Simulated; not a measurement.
Crystal: ZnCu2SnS4.

```xyz
8
Lattice="-2.6985 2.6985 5.3956 2.6985 -2.6985 5.3956 2.6985 2.6985 -5.3956" Properties=species:S:1:pos:R:3 pbc="T T T"
Sn    0.0000    0.0000    5.3956
Zn    0.0000    0.0000    0.0000
Cu    0.0000    2.6985    2.6978
Cu    2.6985    0.0000    2.6978
S     1.3063    1.3063   -1.4380
S     1.3922    1.3922    3.9576
S     1.3922   -1.3922    6.8336
S    -1.3922    1.3922    6.8336
```

The cell is a database's computed one.

| Item | Value |
| --- | --- |
| Program | unnamed code |
| Task | relaxation of cell and atoms |
| Functional | PBEsol |
| Dispersion | D3(BJ) |
| Potentials or basis | built-in PAW |
| Cutoff | 420 eV (not typed: the program's choice for these potentials) |
| k mesh | 7 × 7 × 7 |
| Occupations | fermi-dirac, width 0.05 eV |
| Spin | no spin polarisation |

At the start: volume 19.64 Å³/atom.

**Question.** Where does the relaxation end?

**Answer.** It ends after 5 steps and the volume is 18.83 Å³/atom (-4.2 %); space group I-42m (No. 121, to 0.05 Å).

Step by step:
| step | energy change (eV) | largest force (eV/Å) | volume (Å³) |
| --- | --- | --- | --- |
| 1 | 0.0000 | 0.2015 | 157.16 |
| 2 | -0.0635 | 0.1560 | 153.26 |
| 3 | -0.0807 | 0.0093 | 150.35 |
| 4 | -0.0808 | 0.0014 | 150.61 |
| 5 | -0.0785 | 0.0019 | 150.61 |

Final structure:
```
Sn Zn Cu S
1.0
    -2.65898    2.65898    5.32570
     2.65898   -2.65898    5.32570
     2.65898    2.65898   -5.32570
Sn Zn Cu S
1 1 2 4
Direct
  0.50000 0.50000 0.00000
  0.00000 0.00000 0.00000
  0.75000 0.25000 0.50000
  0.25000 0.75000 0.50000
  0.10509 0.10509 0.48017
  0.62491 0.62491 0.51983
  0.37509 0.89491 0.00000
  0.89491 0.37509 0.00000
```

Caveat: the plane-wave basis is chosen anew once the cell has moved, so the energies of steps on either side of that aren't comparable; the run has no spin polarisation; pairwise dispersion overbinds metals, which lowers pressure and volume; the PAW data sets come from PBE, with cores solved anew for the run's functional, which leaves a small shift of forces and pressure.

Timing: the PBEsol+D3(BJ) cell relaxation behind this (8 atoms in its input) took 62 s of wall time on 4 threads of Arm Neoverse V1, with a peak memory of 0.7 GiB. Launch command: `dft run input.yaml --threads 4 --pin off --max-ram 11264MiB --backend cpu --events-out ev --progress --plain --runs-dir out`. The host was shared, and the program was a development build.
